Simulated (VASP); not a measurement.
Runs of VASP 6.6.1 on SiRu. The structure is cubic, space group Pm-3m (No. 221). Conventional cell: a = 2.916 Å, b = 2.916 Å, c = 2.916 Å, α = 90.00°, β = 90.00°, γ = 90.00°. Si (site symmetry m-3m) is surrounded by 8 Ru at 2.53 Å. Ru (site symmetry m-3m) is surrounded by 8 Si at 2.53 Å. The cell comes from a database or a generator and needn't be the stable form of this composition.

```tsv
task	level	potentials or basis	cell	k mesh	cutoff (eV)	gap on the mesh (eV)	pressure (GPa)	relaxed volume (Å³/atom)
relaxation of cell and atoms	LDA	VASP PAW LDA potentials, release 64 (Si, Ru_pv)	relaxed	14 × 14 × 14	600	none	0.0	(c)
relaxation of cell and atoms	PBEsol	VASP PAW PBE potentials, release 64 (Si, Ru)	relaxed	14 × 14 × 14	580	none	0.0	(b)
relaxation of cell and atoms	PBEsol	VASP PAW PBE potentials, release 64 (Si, Ru_pv)	relaxed	14 × 14 × 14	600	none	0.0	12.32
relaxation of cell and atoms	PBE	VASP PAW PBE potentials, release 64 (Si, Ru_pv)	relaxed	14 × 14 × 14	600	none	-0.1	12.65
relaxation of cell and atoms	PBE+D3(BJ)	VASP PAW PBE potentials, release 64 (Si, Ru_pv)	relaxed	14 × 14 × 14	600	none	0.0	12.28
relaxation of cell and atoms	RPBE	VASP PAW PBE potentials, release 64 (Si, Ru_pv)	relaxed	14 × 14 × 14	600	none	0.0	12.80
single point	PBEsol	VASP PAW PBE potentials, release 64 (Si, Ru_pv)	as given	14 × 14 × 14	520	none	(a)	-
relaxation of cell and atoms	PBEsol	VASP PAW PBE potentials, release 64 (Si, Ru_pv)	relaxed	6 × 6 × 6	600	none	0.0	12.35
```

Alike in all rows: no spin polarisation; smearing gaussian 0.1 eV.

Task: Fill in the values left out.

Result: (a) -1.7; (b) 12.34; (c) 12.14.

Caveats: the PAW data sets were made with another functional, which shifts forces and pressure a little (some runs); pairwise dispersion overbinds metals, which lowers pressure and volume (some runs).

A k mesh can miss the band edges, and the runs leave out spin-orbit coupling on Ru.

A gap of «none» marks a metal or a gap under the smearing width.

The runs don't all hold the same shells in valence.

Wall time of the runs with 2 atoms in the input: PBEsol single point, 16 s; PBEsol cell relaxation (3 runs), 11 to 39 s each; PBE+D3(BJ) cell relaxation, 38 s; PBE cell relaxation, 39 s; LDA cell relaxation, 40 s; RPBE cell relaxation, 49 s. They ran on one MPI rank of Intel Xeon Platinum 8488C (Sapphire Rapids). Launch command: `mpirun -np 1 vasp_std > vasp.out`. This isn't a like-for-like benchmark. The hosts were shared with other jobs.
